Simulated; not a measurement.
Computed with an electronic-structure code, DFT PBE, scalar-relativistic, plane waves, PAW. Settings: cutoff 420 eV, Γ-centred meshes spaced at most about 0.3 Å⁻¹, and about 0.25 Å⁻¹ or finer for metals (2π included), Gaussian smearing. No spin polarisation in the final relaxations.

All energies are static (0 K, no zero-point motion). Lower structures may exist.

Task: Order these relaxed structures of ScAl₂ by energy, lowest first, with the energy over the lowest of them.
A.

```
Sc Al
1.0
     3.05934    0.00000    0.00000
    -1.52967    2.64947    0.00000
     0.00000    0.00000    7.13551
Sc Al
1 2
Direct
  0.00000 0.00000 0.00000
  0.33333 0.66667 0.65701
  0.66667 0.33333 0.34299
```

B.

```
Sc Al
1.0
     1.56748    0.90498    6.81233
    -1.56748    0.90498    6.81233
     0.00000   -1.80997    6.81233
Sc Al
1 2
Direct
  0.00000 0.00000 0.00000
  0.21857 0.21857 0.21857
  0.78143 0.78143 0.78143
```

C.

```
Sc Al
1.0
    -1.58151    1.58151    5.56673
     1.58151   -1.58151    5.56673
     1.58151    1.58151   -5.56673
Sc Al
1 2
Direct
  0.00000 0.00000 0.00000
  0.32278 0.32278 0.00000
  0.67722 0.67722 0.00000
```

D.

```
Sc Al
1.0
     0.00000    3.79356    3.79356
     3.79356    0.00000    3.79356
     3.79356    3.79356    0.00000
Sc Al
2 4
Direct
  0.50000 0.50000 0.50000
  0.75000 0.75000 0.75000
  0.12500 0.12500 0.12500
  0.62500 0.12500 0.12500
  0.12500 0.62500 0.12500
  0.12500 0.12500 0.62500
```

Result: D (0 meV/atom), C (229 meV/atom), B (300 meV/atom), A (408 meV/atom). Forms: D cubic Laves (C15) type, Fd-3m; C Sc and Al ordered on bcc sites, I4/mmm; B R-3m; A Sc and Al ordered on fcc sites, P-3m1. Counting all near atoms (those within 1.25 times the shortest distance at each site; a plus sign parts nearer from farther groups): D has Sc 16, Al 6+6; C has Sc 12+2, Al 12; B has Sc 12, Al 12; A has Sc 12, Al 12.

The Fd-3m cell at 18.2 Å³/atom was relaxed from a Materials Project cell. With atoms moved at random, Fd-3m came back. Other cells relaxed within their symmetry can be saddle points. The R-3m cell of ScAl2 came from shaking the P-3m1 one. Some structure types and database cells were kept out of the candidates from the start, so a known form may be missing.

Run times: 4 of the runs behind this (PBE cell relaxation; inputs of 3 to 6 atoms) took 14 to 88 s of wall time each, on one thread of Intel Xeon 6975P-C (Granite Rapids). Launch command: `dft run input.yaml --threads 1 --pin off --max-ram 2560MiB --backend cpu --events-out ev --progress --plain --runs-dir out`. The hosts were shared, and the program was a development build.
